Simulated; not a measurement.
# BaO (Fm-3m): convergence with xc grid

Aim: find how far xc grid must go before the results for BaO settle, at PBEsol. This setting moves, with any that are tied to it; all else stays.

All numbers are computed with an electronic-structure code; they aren't measurements. Logs are shortened: lines on timing, memory, paths and dates and some standing lists are left out, and cuts for length are marked.

## 1. The crystal as given

Symmetry: Fm-3m, No. 225, cubic system. The conventional cell has a = 5.500 Å, b = 5.500 Å, c = 5.500 Å, α = 90.00°, β = 90.00°, γ = 90.00°. Ba (site symmetry m-3m) has 6 O at 2.75 Å as nearest neighbours. O (site symmetry m-3m) is surrounded by 6 Ba at 2.75 Å.

## 2. With xc grid 1

Input file input.yaml:

```yaml
crystal:
  lattice:
    - [0.0, 2.75, 2.75]
    - [2.75, 0.0, 2.75]
    - [2.75, 2.75, 0.0]
  atoms:
    - { symbol: Ba, position: [0.0, 0.0, 0.0] }
    - { symbol: O, position: [0.5, 0.5, 0.5] }
kpoints:
  mp_grid: { grid: [8, 8, 8] }
scf:
  occupations: { method: fermi_dirac, width: 0.05 }
hamiltonian:
  xc: pbesol
  pseudopotentials: { kind: all_electron, lapw: { basis_error: 0.001 } }
output:
  forces: true
  stress: true
  eigenvalues: true
basis:
  xc_grid: 1
```

Potentials or basis: all-electron LAPW, scalar-relativistic.

Command:

```console
> dft run input.yaml --threads 1 --pin off --max-ram 3072MiB --backend cpu --events-out ev --progress --plain --runs-dir out
```

It took 4.4 s on 1 thread of Arm Neoverse V2, shared host; peak memory 0.25 GiB.

What came out:

* Free energy: -223329.8107 eV
* Pressure: -0.4 GPa
* Band gap on the k mesh: 1.86 eV, direct

## 3. With xc grid 2

Changes to input.yaml since step 2:

```diff
@@ -20,2 +20,2 @@
 basis:
-  xc_grid: 1
+  xc_grid: 2
```

Potentials or basis: all-electron LAPW, scalar-relativistic.

Command:

```console
> dft run input.yaml --threads 1 --pin off --max-ram 3072MiB --backend cpu --events-out ev --progress --plain --runs-dir out
```

Wall time 4.4 s (1 thread of Arm Neoverse V2, shared host); peak memory 0.25 GiB.

Results:

| Quantity | Value |
| --- | --- |
| Free energy | -223329.8107 eV |
| Pressure | -0.4 GPa |
| Band gap on the k mesh | 1.86 eV, direct |

## 4. With xc grid 3

Changes to input.yaml since step 3:

```diff
@@ -20,2 +20,2 @@
 basis:
-  xc_grid: 2
+  xc_grid: 3
```

Command:

```console
> dft run input.yaml --threads 1 --pin off --max-ram 3072MiB --backend cpu --events-out ev --progress --plain --runs-dir out
```

Wall time 4.5 s (1 thread of Arm Neoverse V2, shared host); peak memory 0.26 GiB.

Results (log left out):

```
Free energy            : -223329.8107 eV
Pressure               : -0.4 GPa
Band gap on the k mesh : 1.86 eV, direct
```

## 5. With xc grid 4

Changes to input.yaml since step 4:

```diff
@@ -20,2 +20,2 @@
 basis:
-  xc_grid: 3
+  xc_grid: 4
```

Potentials or basis: all-electron LAPW, scalar-relativistic.

Command:

```console
> dft run input.yaml --threads 1 --pin off --max-ram 3072MiB --backend cpu --events-out ev --progress --plain --runs-dir out
```

The log of the run:

```text
Warning: RAYON_NUM_THREADS=1 ignored (pool sized by the plan → 1); use --threads N
LAPW: plane waves up to 7.204 Å⁻¹, error target 1.0e-3 eV per atom; small_component_spin mean_spin; O in spheres of 1.300 Å, 6 of its electrons in bands, Dirac shells []; Ba in spheres of 1.450 Å, 28 of its electrons in bands, Dirac shells [] (how accurate: hamiltonian.pseudopotentials.lapw.basis_error, Limitations)
Engine: dft, aarch64-unknown-linux-gnu
Pseudopotentials: kind: all_electron
Pseudopotential: Ba, LAPW, valence charge 28, lapw/all_electron/scalar/gaussian/Ba, Koelling and Harmon's equation, gaussian nucleus
Pseudopotential: O, LAPW, valence charge 6, lapw/all_electron/scalar/gaussian/O, Koelling and Harmon's equation, gaussian nucleus
Functional definition: PBEsol
  exchange = pbesol_x
  correlation = pbesol_c
Crystal: 2 atoms, lattice volume = 41.594 Å³
Basis set: ecut = 197.73279917447857 eV, 259 PW (Γ), exchange–correlation at level 4
Bands: 21, of which v1, the nominal top of the filled ones, is band 17 counted from 1 (16 counted from 0)
Symmetry: 48 space group operations
Space group: Fm-3m (ITA 225), of the structure as read, at distance tolerance 3.5e-5 Å
k-points: 29 of 512
Non-local potential: Ba, projectors of the file, none
Non-local potential: O, projectors of the file, none
Initial density: superposition of atomic densities (chi_scale 0.1, normalization cell, long waves kept (reshape's long-wave potential 0.00 eV rms))
Initial wavefunctions: plane waves of lowest kinetic energy (no species holds an atomic orbital)
Functional: x = pbesol(κ = 0.804, μ = 0.12345679012345678), c = pbesol(β = 0.046)
iter 1 solved again at ethr=8.35e-3 eV; its pass at ethr=1.00e-1 eV (dr2=2.84e0 eV) is discarded
SCF iter   1: F=—  HF=-223332.143512 eV  |F-HF|=—  |Δ(HF+E_count)|=         —  Δρ=6.22e-2  dr2=2.84e0  ethr=8.35e-3  ⟨swp⟩=2.0  Hψ=4134  notcnv=0
preconditioner: auto → none  [insulator: Δε(μ)=4.827 eV  Ē_g=16.605 eV  σ=0.050 eV  W_gap=1.00  n_scr=14 (ndim 8)  ℏωp=23.0 eV  f_vac=0.000  D(μ)=0.00/eV (n_scr^D=0)  ε∞_Penn≈2.9]
SCF iter   2: F=—  HF=-223331.965432 eV  |F-HF|=—  |Δ(HF+E_count)|=   1.78e-1  Δρ=4.94e-2  dr2=1.74e0  ethr=8.35e-3  ⟨swp⟩=3.0  Hψ=2144  notcnv=0
SCF iter   3: F=—  HF=-223329.849141 eV  |F-HF|=—  |Δ(HF+E_count)|=    2.12e0  Δρ=1.56e-2  dr2=1.77e-1  ethr=5.11e-3  ⟨swp⟩=3.0  Hψ=2142  notcnv=0
SCF iter   4: F=—  HF=-223329.951715 eV  |F-HF|=—  |Δ(HF+E_count)|=         —  Δρ=1.31e-2  dr2=1.25e-1  ethr=5.20e-4  ⟨swp⟩=3.1  Hψ=2206  notcnv=0
the basis was enlarged: its passes take 107.8 KiB over the memory plan, 1 of 1 planned eigensolver slots
SCF iter   5: F=—  HF=-223329.859132 eV  |F-HF|=—  |Δ(HF+E_count)|=   9.26e-2  Δρ=1.12e-2  dr2=9.63e-2  ethr=3.68e-4  ⟨swp⟩=2.2  Hψ=2000  notcnv=0
iter 6 solved again at ethr=2.16e-6 eV; its pass at ethr=2.83e-4 eV (dr2=7.35e-4 eV) is discarded
SCF iter   6: F=—  HF=-223329.811100 eV  |F-HF|=—  |Δ(HF+E_count)|=   4.80e-2  Δρ=9.77e-4  dr2=7.31e-4  ethr=2.16e-6  ⟨swp⟩=2.6  Hψ=3252  notcnv=0
SCF iter   7: F=—  HF=-223329.810664 eV  |F-HF|=—  |Δ(HF+E_count)|=   4.36e-4  Δρ=6.66e-5  dr2=3.09e-6  ethr=2.15e-6  ⟨swp⟩=2.9  Hψ=1983  notcnv=0
SCF iter   8: F=-223329.810667 eV  HF=-223329.810667 eV  |F-HF|=2.63e-7  |Δ(HF+E_count)|=   2.78e-6  Δρ=1.46e-5  dr2=8.48e-8  ethr=9.09e-9  ⟨swp⟩=3.0  Hψ=2032  notcnv=0
SCF 1 converged in 8 iterations: F = -223329.810667 eV  dr2 = 8.48e-8
SCF converged after 8 iterations
Free energy (F): -223329.810667 eV
Harris-Foulkes:  -223329.810667 eV  (|F-HF|=2.63e-7)
Internal energy: -223329.810667 eV  (E = F + TS)
E sigma→0 (E₀):  -223329.810667 eV
Fermi energy:    12.463220 eV
--- Per-component energies (eV) ---
  E_band       = -2073.813624
  E_kinetic    = 237805.340402
  E_xc         = -5533.507952
  E_electrostatic = -455601.643118  (all electrons and nuclei)
  E_smearing   = -0.000000  (= −TS)
  E_closure    = 0.000000  (closes the sum)
  E_atoms      = -223317.278020  (free atoms, spherical and without spin; not in F)
  Σ components = -223329.810667   (vs F -223329.810667, Δ=0.00e0)
  Basis errors (estimates in eV, not in F): energy 4.0e-4 per atom: plane waves 3.6e-4 (1.9e-4 summed), levels above the bands 6.8e-55, relativity 2.1e-8, radial functions 3.2e-5, core shells 7.5e-9; eigenvalues (radial functions only) 2.0e-5; not estimated: angular momenta, meshes, grids; target (lapw.basis_error) 1.0e-3; muffin-tin radii O 1.300 Å, Ba 1.450 Å
--- Forces (eV/Å), atoms counted from 1 ---
  atom   1  Ba    -0.00000000     0.00000000    -0.00000000
  atom   2  O      0.00000000    -0.00000000    -0.00000000
  max |Σ_I F_I| component: 2.01e-30 eV/Å
--- Stress (GPa, compression-positive) ---
       -0.414422      -0.000000       0.000000
       -0.000000      -0.414422       0.000000
        0.000000       0.000000      -0.414422
  P = ⅓ Tr σ = -0.4144 GPa (-4.144 kbar)
--- Band table (eV; the first three rows and the last of 29) ---
  k-point 0: bands = ["-223.4030", "-160.6210", "-160.6210", "-160.6210", "-69.5587", "-69.5587", "-69.5587", "-69.5476", "-69.5476", "-14.2418", "-3.4784", "1.3073", "1.3073", "1.3073", "10.9917", "10.9917", "10.9917", "15.0223", "16.1967", "16.1967", "16.1967"]
  k-point 1: bands = ["-223.4030", "-160.6210", "-160.6210", "-160.6210", "-69.5587", "-69.5587", "-69.5587", "-69.5476", "-69.5476", "-14.2015", "-3.5944", "1.2665", "1.2881", "1.2881", "10.6663", "10.8044", "10.8044", "15.6619", "15.9760", "16.4672", "16.4672"]
  k-point 2: bands = ["-223.4030", "-160.6210", "-160.6210", "-160.6210", "-69.5587", "-69.5587", "-69.5587", "-69.5476", "-69.5476", "-14.1016", "-3.8754", "1.1746", "1.2427", "1.2427", "10.0602", "10.4019", "10.4019", "15.8073", "17.2122", "17.2122", "17.2554"]
  k-point 28: bands = ["-223.4030", "-160.6210", "-160.6210", "-160.6210", "-69.5586", "-69.5586", "-69.5586", "-69.5476", "-69.5476", "-13.8713", "-3.8951", "0.1448", "0.1448", "1.2320", "10.0491", "11.2766", "11.2766", "15.9528", "15.9528", "18.4731", "20.8662"]
```

Run time: 4.8 s. Hardware: 1 thread of Arm Neoverse V2, shared host; peak memory 0.26 GiB.

Results:

| Quantity | Value |
| --- | --- |
| Free energy | -223329.8107 eV |
| Pressure | -0.4 GPa |
| Band gap on the k mesh | 1.86 eV, direct |

## 6. The series at a glance

```
xc grid  energy less the tightest run, at zero smearing (meV/atom)  SCF cycles  CPU time (s)  peak memory (GiB)
      1                                                       0.00           8           4.4               0.25
      2                                                       0.00           8           4.4               0.25
      3                                                       0.00           8           4.5               0.26
      4                                                       0.00           8           4.8               0.26
```

Against the tightest run, the energy stays within 1 meV/atom from 1 on. The tightest run that finished is the yardstick and may itself not be fully converged.

Caveats: spin-orbit coupling is left out, which moves the levels of the heavy elements.
